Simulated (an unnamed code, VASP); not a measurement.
This is a calculation of CdSe for VASP 6.6.1.

Contents of INCAR:

```
SYSTEM = CdSe
PREC = Accurate
ENCUT = 520
EDIFF = 1E-6
ISMEAR = -1
SIGMA = 0.05
LREAL = .FALSE.
LASPH = .TRUE.
NELM = 80
ALGO = Normal
ISIF = 2
LWAVE = .FALSE.
LCHARG = .FALSE.
GGA = PS
NBANDS = 16
```

Contents of KPOINTS:

```
regular mesh
0
G
  8 8 8
  0 0 0
```

POSCAR

```
CdSe
1.0
    0.0000000000      3.0287759606      3.0287759606
    3.0287759606      0.0000000000      3.0287759606
    3.0287759606      3.0287759606      0.0000000000
Cd Se
1 1
Direct
    0.0000000000      0.0000000000      0.0000000000
    0.2500000000      0.2500000000      0.2500000000
```

Potentials or basis: VASP PAW PBE potentials, release 64 (Cd, Se).

Run with:

```console
$ cat potpaw_PBE.64/Cd/POTCAR potpaw_PBE.64/Se/POTCAR > POTCAR
$ mpirun -np 1 vasp_std > vasp.out
```

Problem. Set up the same calculation for the unnamed code. Potentials there: unnamed-code PAW.

Solution. As run (the cutoff follows the program's own potentials):

Contents of input.yaml:

```yaml
crystal:
  lattice:
    - [0.0, 3.0287759606, 3.0287759606]
    - [3.0287759606, 0.0, 3.0287759606]
    - [3.0287759606, 3.0287759606, 0.0]
  atoms:
    - { symbol: Cd, position: [0.0, 0.0, 0.0] }
    - { symbol: Se, position: [0.25, 0.25, 0.25] }
hamiltonian:
  xc: pbesol
  pseudopotentials: { kind: paw }
kpoints:
  mp_grid: { grid: [8, 8, 8] }
scf:
  occupations: { method: fermi_dirac, width: 0.05 }
output:
  forces: true
  stress: true
  eigenvalues: true
```

Potentials or basis: unnamed-code PAW.

Run with:

```sh
$ dft run input.yaml --threads 1 --pin off --max-ram 3584MiB --backend cpu --events-out ev --progress --plain --runs-dir out
```

Both were run:

|  | VASP | unnamed code | unnamed code less VASP |
| --- | --- | --- | --- |
| gap on the k mesh at the Fermi level (eV) | 0.51 | 0.50 | -0.002 |
| least direct gap on the mesh (eV) | 0.51 | 0.50 | -0.002 |
| pressure (GPa) | 1.0 | 0.6 | -0.35 |

The two sets of potentials don't hold the same shells in valence.

Caveats: the PAW data sets were made with another functional, which shifts forces and pressure a little (VASP); the PAW data sets come from PBE, with cores solved anew for the run's functional, which leaves a small shift of forces and pressure (unnamed code). As with any semilocal functional, this PBEsol gap is likely too small.

Cost of the runs:

- unnamed code: 1.8 s of wall time on 1 thread of an Intel Xeon at 2.3 GHz, started by `dft run input.yaml --threads 1 --pin off --max-ram 3584MiB --backend cpu --events-out ev --progress --plain --runs-dir out`.

Each run was timed once on a shared host, so it is rough. A run may also have computed things that aren't shown. The unnamed code was a development build. These times show the scale of the cost.
